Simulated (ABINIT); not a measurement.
Crystal: P2W.

```
W P
1.0
     1.58245   -5.57995    0.00000
     1.58245    5.57995    0.00000
     0.00000    0.00000    4.97320
W P
2 4
Direct
  0.09314 0.90686 0.50000
  0.90686 0.09314 0.00000
  0.29800 0.70200 0.30030
  0.70200 0.29800 0.80030
  0.42990 0.57010 0.61670
  0.57010 0.42990 0.11670
```

```yaml
Program: ABINIT 10.8.3 (patched build)
Task: relaxation of cell and atoms
Functional: LDA
Potentials_or_basis: JTH PAW LDA v2.0
Cutoff: 544 eV
k_mesh: 6 × 6 × 4
Occupations: fermi-dirac, width 0.05 eV
Spin: no spin polarisation
```

At the start: pressure -5.1 GPa; volume 14.64 Å³/atom.

Question: How do energy, volume and symmetry change on relaxing?

Answer: Over 11 steps the energy falls by 6.1 meV/atom and the volume is 14.28 Å³/atom (-2.5 %); space group Cmc2_1 (No. 36, to 0.05 Å).

Step by step:
| step | energy change (eV) | largest force (eV/Å) | pressure (GPa) | volume (Å³) |
| --- | --- | --- | --- | --- |
| 1 | 0.0000 | 0.2355 | -5.07 | 87.83 |
| 2 | -0.0304 | 0.1501 | -1.77 | 86.47 |
| 3 | -0.0354 | 0.1377 | 0.13 | 85.73 |
| 4 | -0.0358 | 0.1084 | 0.12 | 85.72 |
| 5 | -0.0365 | 0.0523 | -0.02 | 85.72 |
| 6 | -0.0366 | 0.0484 | -0.03 | 85.72 |
| 7 | -0.0368 | 0.0185 | -0.03 | 85.69 |
| 8 | -0.0368 | 0.0114 | -0.01 | 85.68 |
| 9 | -0.0368 | 0.0076 | 0.00 | 85.67 |
| 10 | -0.0368 | 0.0039 | 0.01 | 85.67 |
| 11 | -0.0368 | 0.0020 | 0.00 | 85.67 |

Final structure:
```
W P
1.0
     1.57010   -5.53961    0.00000
     1.57010    5.53961    0.00000
     0.00000    0.00000    4.92485
W P
2 4
Direct
  0.09298 0.90702 0.50026
  0.90702 0.09298 0.00026
  0.29693 0.70307 0.29925
  0.70307 0.29693 0.79925
  0.42987 0.57013 0.61749
  0.57013 0.42987 0.11749
```

Time and hardware: the LDA cell relaxation behind this (6 atoms in its input) took 9 min (wall time) on 4 MPI ranks of Intel Xeon Platinum 8259CL (Skylake/Cascade Lake). Command: `mpirun --bind-to none -np 4 abinit run.abi > log 2>&1`. The host was shared with other jobs.
